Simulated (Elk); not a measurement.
**Bands of Cd**

```yaml
crystal:
  lattice:
    - [1.60803, 0.92840, 2.44929]
    - [-1.60803, 0.92840, 2.44929]
    - [0.00000, -1.85679, 2.44929]
  atoms:
    - { symbol: Cd, position: [0.00000, 0.00000, 0.00000] }
```

Conventional cell: a = 3.216 Å, b = 3.216 Å, c = 7.348 Å, α = 90.00°, β = 90.00°, γ = 120.00°. Cd (atom 1) is surrounded by 12 Cd at 3.07 to 3.22 Å.

The cell is the one relaxed in the Materials Project (mp-1183542), not relaxed further here; entries there can be hypothetical.

Level of theory: Elk 11.2.3 with local patches, DFT, PBE, all-electron APW+lo, Dirac cores, scalar-relativistic bands.

Sampling and basis: a Γ-centred 11×11×11 k mesh, Fermi–Dirac smearing of 0.0544 eV, R·Kmax = 8 on the mean sphere radius, lmax = 10, no spin polarisation; no run of a second program bears this one out, and levels, gaps and moments can depend on Elk's basis and start.

Points in fractions of the reciprocal vectors of this cell: Γ (0, 0, 0), T (0.5, 0.5, 0.5), H2 (0.738, 0.262, 0.5), H0 (0.5, -0.262, 0.262), L (0.5, 0, 0), S0 (0.381, -0.381, 0), S2 (0.619, 0, 0.381), F (0.5, 0, 0.5). The path joins them by straight lines in the order Γ–T–H2–H0–L–Γ–S0–S2–F; legs that retrace an earlier one aren't tabulated. Energies are in eV from the Fermi level.

(1) Metal or insulator at this level of theory?

(2) Tabulate bands 6 to 12, counted from the lowest band of the run, along the path.

Results:

(1) No gap opens: metallic or semimetallic.

(2) 
| k (1/Å) | point | band 6 | band 7 | band 8 | band 9 | band 10 | band 11 | band 12 |
| --- | --- | --- | --- | --- | --- | --- | --- | --- |
| 0.00 | Γ | -8.94 | -8.68 | -8.59 | -8.59 | 13.47 | 14.19 | 14.19 |
| 0.21 |  | -8.94 | -8.61 | -8.61 | -8.51 | 13.48 | 13.86 | 13.86 |
| 0.43 |  | -8.99 | -8.64 | -8.64 | -7.89 | 11.03 | 13.22 | 13.22 |
| 0.64 |  | -8.94 | -8.58 | -8.58 | -6.82 | 7.63 | 12.58 | 12.58 |
| 0.86 |  | -8.99 | -8.41 | -8.41 | -5.35 | 4.46 | 12.03 | 12.03 |
| 1.07 |  | -9.05 | -8.25 | -8.25 | -3.51 | 1.58 | 11.64 | 11.64 |
| 1.28 | T | -9.07 | -8.18 | -8.18 | -1.87 | -0.40 | 11.50 | 11.50 |
| 1.51 |  | -9.01 | -8.30 | -8.19 | -1.52 | -0.27 | 9.69 | 10.15 |
| 1.75 |  | -8.83 | -8.57 | -8.21 | -0.56 | 0.17 | 6.86 | 7.69 |
| 1.98 |  | -8.85 | -8.64 | -8.20 | 0.81 | 1.00 | 4.23 | 5.39 |
| 2.21 | H2 | -9.01 | -8.56 | -8.14 | 1.98 | 2.02 | 2.39 | 3.86 |
| 2.43 |  | -8.79 | -8.50 | -8.16 | 1.19 | 1.33 | 2.69 | 5.50 |
| 2.64 |  | -8.57 | -8.43 | -8.23 | 0.69 | 0.98 | 2.44 | 8.12 |
| 2.85 |  | -8.57 | -8.43 | -8.23 | 0.69 | 0.98 | 2.44 | 8.12 |
| 3.07 |  | -8.79 | -8.50 | -8.16 | 1.19 | 1.33 | 2.69 | 5.50 |
| 3.28 | H0 | -9.01 | -8.56 | -8.14 | 1.98 | 2.02 | 2.39 | 3.86 |
| 3.49 |  | -8.99 | -8.54 | -8.16 | 0.58 | 1.09 | 4.02 | 4.90 |
| 3.69 |  | -8.85 | -8.58 | -8.22 | -0.45 | -0.24 | 6.08 | 6.81 |
| 3.90 |  | -8.73 | -8.62 | -8.22 | -1.35 | -1.10 | 8.46 | 8.95 |
| 4.10 |  | -8.86 | -8.41 | -8.20 | -2.10 | -1.44 | 10.96 | 11.16 |
| 4.31 | L | -8.91 | -8.33 | -8.20 | -2.37 | -1.54 | 12.49 | 12.56 |
| 4.55 |  | -8.90 | -8.37 | -8.26 | -4.37 | 0.90 | 12.63 | 12.72 |
| 4.79 |  | -8.85 | -8.48 | -8.41 | -6.25 | 4.11 | 12.98 | 13.11 |
| 5.03 |  | -8.84 | -8.57 | -8.56 | -7.61 | 7.64 | 13.45 | 13.49 |
| 5.27 |  | -8.91 | -8.60 | -8.59 | -8.42 | 11.35 | 13.66 | 13.94 |
| 5.52 | Γ | -8.94 | -8.68 | -8.59 | -8.59 | 13.47 | 14.19 | 14.19 |
| 5.73 |  | -8.92 | -8.61 | -8.60 | -8.46 | 12.33 | 12.52 | 14.16 |
| 5.94 |  | -8.87 | -8.65 | -8.59 | -7.81 | 9.96 | 10.03 | 14.83 |
| 6.15 |  | -8.77 | -8.68 | -8.59 | -6.73 | 7.57 | 7.74 | 15.47 |
| 6.37 |  | -8.69 | -8.66 | -8.62 | -5.25 | 5.55 | 5.59 | 13.68 |
| 6.58 |  | -8.78 | -8.65 | -8.50 | -3.42 | 3.66 | 3.98 | 11.74 |
| 6.79 |  | -8.79 | -8.55 | -8.36 | -1.28 | 1.98 | 2.89 | 10.08 |
| 7.01 | S0 | -8.53 | -8.41 | -8.26 | 0.62 | 0.93 | 2.41 | 8.78 |
| 7.23 |  | -8.75 | -8.50 | -8.21 | 0.32 | 0.73 | 3.26 | 7.37 |
| 7.46 |  | -8.95 | -8.54 | -8.18 | 0.15 | 0.59 | 4.73 | 5.56 |
| 7.69 |  | -8.75 | -8.50 | -8.21 | 0.32 | 0.73 | 3.26 | 7.37 |
| 7.92 | S2 | -8.53 | -8.41 | -8.26 | 0.62 | 0.93 | 2.41 | 8.78 |
| 8.07 |  | -8.39 | -8.28 | -8.20 | -0.11 | 1.54 | 3.38 | 8.11 |
| 8.23 |  | -8.31 | -8.16 | -8.15 | -0.59 | 1.48 | 5.07 | 7.69 |
| 8.38 | F | -8.29 | -8.15 | -8.10 | -0.75 | 1.45 | 6.03 | 7.55 |

Timing: the Elk run behind this took 37 s of wall time on one thread (processor not recorded).
